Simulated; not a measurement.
A first try at a scan of the Hubbard U of FeO, space group R-3m, using the program's Python interface.

The script, `run_plus_u.py`:
```python
"""DFT+U scan for FeO."""

import dft as az
from ase import Atoms
import numpy as np


def count_gap(report):
    # lowest empty less highest filled band, counting bands; zero where they overlap
    return max(report.get("gap_by_band_count_ev") or 0.0, 0.0)

atoms = Atoms(
    ["Fe", "O"],
    scaled_positions=[
        (0.0, 0.0, 0.0),
        (0.5, 0.5, 0.5),
    ],
    cell=[
        (1.51882, 0.87689, 2.51958),
        (-1.51882, 0.87689, 2.51958),
        (0.0, -1.75378, 2.51958),
    ],
    pbc=True,
)
atoms.set_initial_magnetic_moments([4.5, 0.0])
structure = az.Crystal.from_ase(atoms)

calculation = (
    structure.calculation()
    .functional("PBE", dispersion="D3(BJ)")
    .basis(30)
    .kpoints(11)  # the mesh must be finer for metals
    .occupations("fermi_dirac", width=0.1)
    .spin(az.SpinTreatment.COLLINEAR)  # spin-polarised run
    .scf(max_iterations=90)
    .band_table()  # levels at the mesh points
)
rows = []
for u in [0.0, 2.0, 4.0, 6.0]:
    data = calculation.hubbard("Fe", "d", u_eff=u).run(threads=1).report
    shell = data["hubbard"]["n_scf"]
    rows.append((u, count_gap(data), sum(shell) / len(shell), max(abs(m) for m in data["site_moments_mub"]), data["n_iterations"]))
print("      U_eff eV  gap by band count eV  Fe d occupation (projector)  largest moment muB      iterations")
for row in rows:
    print(f"{str(row[0]):>14s}  {row[1]:20.3f}  {row[2]:27.4f}  {row[3]:18.3f}  {row[4]:14d}")
```

```console
$ python run_plus_u.py
Traceback (most recent call last):
  File "run_plus_u.py", line 40, in <module>
    data = calculation.hubbard("Fe", "d", u_eff=u).run(threads=1).report
           ~~~~~~~~~~~~~~~~~~~~~~~~~~~~~~~~~~~~~~~~~~~^^^^^^^^^^^
  ...
dft.RefusalError: inconsistent input (basis.ecutwfc, kpoints): the smallest per-k basis holds n_pw = 6 plane waves (k-point 16, counted from 0 among those solved) but the deck needs at least 14 band(s) per channel, and no run solves more bands than the smallest per-k basis has plane waves; raise basis.ecutwfc until the smallest per-k basis, which caps the automatic band count, holds at least 14 plane waves
```
(Library frames cut from the traceback.)

Why does it end like this?

The fault: a cutoff meant in rydberg is read as eV, so the basis is far too small. The change:

```diff
--- before
+++ after
@@ -30,3 +30,3 @@
     .functional("PBE", dispersion="D3(BJ)")
-    .basis(30)
+    .basis(18 * az.Ha)
     .kpoints(11)  # the mesh must be finer for metals
```

The mended script runs so:

`python run_plus_u.py` gives:
```text
DeckWarning: where an SCF of this run starts from atoms to list the orders of its open shells, Fe (site 0, from 0) starts with 4.00 μB on its 3d shell, in the place of the 4.50 μB that the deck gives it: its open shells can hold no more by Hund's first rule. [...]
RunWarning: dispersion: an atom stands within reach of a switch of its C6 between two reference coordination numbers of its element: through that C6 alone, e_disp changes by 0.025 eV or more while the distances to its neighbours run over a stretch of 0.05 Å [...]
      U_eff eV  gap by band count eV  Fe d occupation (projector)  largest moment muB      iterations
           0.0                 0.000                       6.3682               3.448              11
           2.0                 0.285                       6.3137               3.464               6
           4.0                 0.994                       6.2669               3.485               7
           6.0                 1.129                       6.2263               3.508               2
```
(Warnings from the package without file and line, shortened.)

The magnetic order follows from the starting moments and needn't be the lowest. Dispersion corrections can be off by several per cent in the lattices of metals, and by several GPa in the pressure at a fixed cell. Within a few hundredths of an angstrom the cell has the higher group Fm-3m; the lower one is a small distortion. A gap by band count of zero or less means overlapping bands, a metal. With one magnetic atom the cell can hold only ferromagnetic order. The starting cell is as deposited in a crystallographic database; the results hold for this polymorph, which needn't be the stable one. Gaps and levels are Kohn-Sham values on a finite set of k-points. Shell occupations and the effect of U depend on the projectors; a run with no .spin step is spin-unpolarised, and each U may end in a state that isn't the lowest. Hardware and time: 8.2 min on 1 thread of Intel(R) Xeon(R) 6975P-C (Granite Rapids) (shared host), peak memory 1.9 GiB.
